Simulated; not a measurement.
## Relaxing ZrPbO$_{3}$

The calculation used an electronic-structure code, DFT PBEsol, scalar-relativistic, plane waves, PAW. Settings: 420 eV cutoff, 6×6×6 k-mesh, Gaussian smearing of 0.02 eV, no spin polarisation.

What was changed: relaxed at 8 GPa.

Spin–orbit coupling is left out, which can shift energies with elements as heavy as these.

Other phases may be more stable at this pressure.

Command:

```bash
dft run input.yaml --threads 1 --pin off --max-ram 2560MiB --backend cpu --events-out ev --progress --plain --runs-dir out
```

Input:

```yaml
crystal:
  lattice:
    - [4.0433335162, 0.0, 0.0]
    - [0.0, 2.8837638179, 2.9352494016]
    - [0.0, -2.8837638179, 2.9352494016]
  atoms:
    - { symbol: Zr, position: [0.5, 0.5068354336, 0.5068354336] }
    - { symbol: Pb, position: [0.0, 0.9543371657, 0.9543371657] }
    - { symbol: O, position: [0.5, 0.0270524737, 0.5612122653] }
    - { symbol: O, position: [0.5, 0.5612122653, 0.0270524737] }
    - { symbol: O, position: [0.0, 0.5575616618, 0.5575616618] }
basis:
  ecutwfc: 420
kpoints:
  mp_grid: { grid: [6, 6, 6] }
hamiltonian:
  xc: pbesol
scf:
  occupations: { method: gaussian, width: 0.02 }
output:
  forces: true
  stress: true
  eigenvalues: true
relax:
  adjacent_minimum: "off"
  f_tol: 0.008
  max_steps: 50
  cell: { stress_tol: 0.08, p_target: 8.0 }
```

F is the free energy. Steps run on the plane waves of an earlier cell, but the last one, and at times one on the way, on a freshly chosen basis, so a repeated geometry can differ a little in energy. The relaxation lowers the enthalpy F + PV at the target pressure, so F itself can rise.

Steps:

```tsv
step	F − F(1) (eV)	largest force component (eV/Å)	V (Å³/atom)	P (GPa)
1	0.0000	0.263	13.690	9.35
2	-0.0094	0.173	13.715	7.29
3	-0.0133	0.064	13.716	7.98
4	-0.0128	0.046	13.714	8.02
5	-0.0129	0.009	13.713	8.01
6	-0.0120	0.004	13.710	8.04
7	-0.0125	0.004	13.710	8.06
8	-0.0134	0.001	13.713	8.00
9	-0.0134	0.001	13.713	8.00
```

Relaxed structure:

```xyz
5
Lattice="4.0471 0.0000 0.0000 0.0000 2.8959 2.9252 0.0000 -2.8959 2.9252" Properties=species:S:1:pos:R:3 pbc="T T T"
Zr    2.0235    0.0000    2.9540
Pb    0.0000    0.0000    5.6169
O     2.0235   -1.5548    1.7097
O     2.0235    1.5548    1.7097
O     0.0000    0.0000    3.2616
```

The structure is orthorhombic, space group Amm2 (No. 38). Conventional cell: a = 4.047 Å, b = 5.792 Å, c = 5.850 Å, α = 90.00°, β = 90.00°, γ = 90.00°. Zr (site symmetry mm2) has 6 O at 1.99 to 2.15 Å as nearest neighbours. Pb (site symmetry mm2) is surrounded by 5 O at 2.36 to 2.62 Å. Around O (site symmetry m) lie 2 Zr at 1.99 to 2.15 Å. Around O (site symmetry mm2) lie 2 Zr at 2.05 Å.

The run converged. It took 110 s on 1 thread of Arm Neoverse V1, with other jobs on the host, peak memory 0.38 GiB.